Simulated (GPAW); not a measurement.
Set up this calculation in GPAW 26.7.0, as an ASE script.

- Task: equation of state
- Functional: optPBE-vdW
- Potentials or basis: GPAW PAW data sets (gpaw-data 1.2.1)
- Cutoff: 600 eV
- Basis: pw
- k mesh: 6 × 6 × 6
- Occupations: fermi-dirac, width 0.05 eV
- Spin: no spin polarisation
- Maxiter: 150
- Eos scales: [0.94, 0.96, 0.98, 1.0, 1.02, 1.04, 1.06]

The structure of PbSe (Clausthalite) lies in PbSe.xyz:

```xyz
2
Lattice="0.0000000000 3.0606500000 3.0606500000 3.0606500000 0.0000000000 3.0606500000 3.0606500000 3.0606500000 0.0000000000" Properties=species:S:1:pos:R:3 pbc="T T T"
Pb     0.0000000000      0.0000000000      0.0000000000
Se     3.0606500000      3.0606500000      3.0606500000
```

The input as run:

run.py

```python
from ase.eos import EquationOfState
from ase.io import Trajectory, read
from ase.units import GPa
from gpaw import GPAW, PW

atoms = read('PbSe.xyz')

traj = Trajectory('eos.traj', 'w')
volumes, energies = [], []
for x in [0.94, 0.96, 0.98, 1.0, 1.02, 1.04, 1.06]:
    a = atoms.copy()
    a.set_cell(atoms.cell * x**(1 / 3), scale_atoms=True)
    calc = GPAW(mode=PW(600),
                xc={'name': 'optPBE-vdW', 'backend': 'libvdwxc'},
                kpts={'size': (6, 6, 6), 'gamma': True},
                occupations={'name': 'fermi-dirac', 'width': 0.05},
                nbands=19,
                convergence={'density': 1e-05, 'energy': 1e-05},
                maxiter=150,
                txt=f'eos-{x:.2f}.txt')
    a.calc = calc
    energies.append(a.get_potential_energy(force_consistent=True))
    volumes.append(a.get_volume())
    calc.write(f'eos-{x:.2f}.gpw')
    traj.write(a)
    print(f'{x:.2f} {volumes[-1]:10.4f} A^3 {energies[-1]:14.6f} eV', flush=True)

v0, e0, B = EquationOfState(volumes, energies, eos='birchmurnaghan').fit()
print(f'V0 = {v0:.4f} A^3, E0 = {e0:.6f} eV, B0 = {B / GPa:.2f} GPa')
```

Potentials or basis: GPAW PAW data sets (gpaw-data 1.2.1), pw.

Run with:

```console
$ OMP_NUM_THREADS=1 python run.py
```

It gave:

The equilibrium volume is 30.49 Å³/atom (rough: see the caveat) and the bulk modulus is 46 GPa (rough).

Caveat: the minimum lies near or beyond the end of the volumes run; the PAW data sets were made with another functional, which shifts forces and pressure a little.

It took 61 s on 1 thread of Arm Neoverse V2, with other jobs on the host, peak memory 0.31 GiB.
